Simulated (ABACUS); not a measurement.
**NaFeO2 under changes of volume**

One of the cells (10.525 Å³/atom); the others are scaled copies at fixed shape and fractional positions:

```xyz
4
Lattice="1.5090 0.8712 5.3371 -1.5090 0.8712 5.3371 0.0000 -1.7424 5.3371" Properties=species:S:1:pos:R:3 pbc="T T T"
Fe    0.0000    0.0000    8.0056
Na    0.0000    0.0000    0.0000
O     0.0000    0.0000    3.7604
O     0.0000    0.0000   12.2508
```

The cell is a database's computed one.

| Property | Result |
| --- | --- |
| Program | ABACUS 3.10.1 |
| Functional | PBEsol |
| Potentials or basis | PseudoDojo NC SR 0.4.1 PBEsol standard |
| Cutoff | 1225 eV |
| Density cutoff | 4898 eV |
| Basis | plane waves |
| k mesh | 10 × 10 × 10 |
| Occupations | fermi-dirac, width 0.05 eV |
| Spin | collinear spin, ferromagnetic start |
| Starting moments | [3.0, 0.0, 0.0, 0.0] μB |

```tsv
volume (Å³/atom)	energy over the lowest point (meV/atom)	pressure (GPa)	moment (μB per cell)	largest force (eV/Å)
9.893	17.53	8.9	4.72	0.332
10.104	7.42	5.6	4.82	0.191
10.314	?	?	?	?
10.525	0.00	-0.5	4.92	0.092
10.735	2.08	-3.1	4.94	0.225
10.946	7.58	-5.6	4.96	0.350
11.156	16.20	-7.8	4.97	0.466
```

**Question.** What does the run at 10.314 Å³/atom give?

**Answer.** Energy over the lowest point 1.66 meV/atom; pressure 2.5 GPa; moment 4.88 μB per cell; largest force 0.047 eV/Å.

Worked out: A Birch-Murnaghan fit of order 3 (a polynomial in V^(-2/3)) to the other rows has its minimum at 10.51 Å³/atom with B0 = V·E''(V) = 142 GPa and B' = 3.1 at fixed shape and positions, which overstates the stiffness. It gives 1.70 meV/atom at 10.314 Å³/atom, against the run's 1.66, and -dE/dV = 2.8 GPa, against 2.5. A parabola through the other rows of the moment, of slope 0.261 μB per Å³/atom there, gives 4.87 μB, against the run's 4.88.

Energies are extrapolated to zero smearing.

Caveats: a cell with one magnetic atom can't hold antiferromagnetic order, which such compounds often take.

Cost: 7 timed runs behind this (PBEsol equation of state; inputs of 4 atoms) took 2.5 to 4.4 min of wall time each (median 4.2 min), on 4 MPI ranks of Intel Xeon 6975P-C (Granite Rapids). Launch command: `OMP_NUM_THREADS=1 mpirun -np 4 abacus > log`. The hosts were shared with other jobs.
